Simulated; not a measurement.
## SbAs under changes of volume

One of the cells (26.599 Å³/atom); the others are scaled copies at fixed shape and fractional positions:

```
Sb As
1.0
     2.03271    1.17359    3.71659
    -2.03271    1.17359    3.71659
     0.00000   -2.34718    3.71659
Sb As
1 1
Direct
  0.77090 0.77090 0.77090
  0.22910 0.22910 0.22910
```

The cell is a database's computed one.

| Item | Value |
| --- | --- |
| Program | unnamed code |
| Functional | HSEsol |
| Potentials or basis | built-in PAW |
| Cutoff | 420 eV (not typed: the program's choice for these potentials) |
| k mesh | 4 × 4 × 4 |
| Occupations | fermi-dirac, width 0.05 eV |
| Spin | no spin polarisation |

```tsv
volume (Å³/atom)	energy over the lowest point (meV/atom)	pressure (GPa)	largest force (eV/Å)
25.003	1.06	1.1	0.010
25.535	0.00	-0.5	0.159
26.067	3.83	-1.9	0.291
26.599	12.02	-3.1	0.409
27.131	?	?	?
27.663	39.78	-5.2	0.618
28.194	58.54	-6.1	0.711
```

Q: What does the run at 27.131 Å³/atom give?

A: Energy over the lowest point 24.15 meV/atom; pressure -4.2 GPa; largest force 0.517 eV/Å.

Worked out: A Birch-Murnaghan fit of order 3 (a polynomial in V^(-2/3)) to the other rows has its minimum at 25.38 Å³/atom with B0 = V·E''(V) = 72 GPa and B' = 4.2 at fixed shape and positions, which overstates the stiffness. It gives 24.14 meV/atom at 27.131 Å³/atom, against the run's 24.15, and -dE/dV = -4.2 GPa, against -4.2.

Energies are extrapolated to zero smearing.

Caveats: all runs use coarse meshes; the PAW data sets come from PBE, with cores solved anew for the run's functional, which leaves a small shift of forces and pressure; the thresholds are loose for stress.

Cost: 7 timed runs behind this (HSEsol single point; inputs of 2 atoms) took 16 to 19 s of wall time each (median 17 s), on 2 threads of AMD EPYC 7B13 (Zen 3). Launch command: `dft run input.yaml --threads 2 --pin off --max-ram 5632MiB --backend cpu --events-out ev --progress --plain --runs-dir out`. The hosts were shared, so the times are rough. The program was a development build.
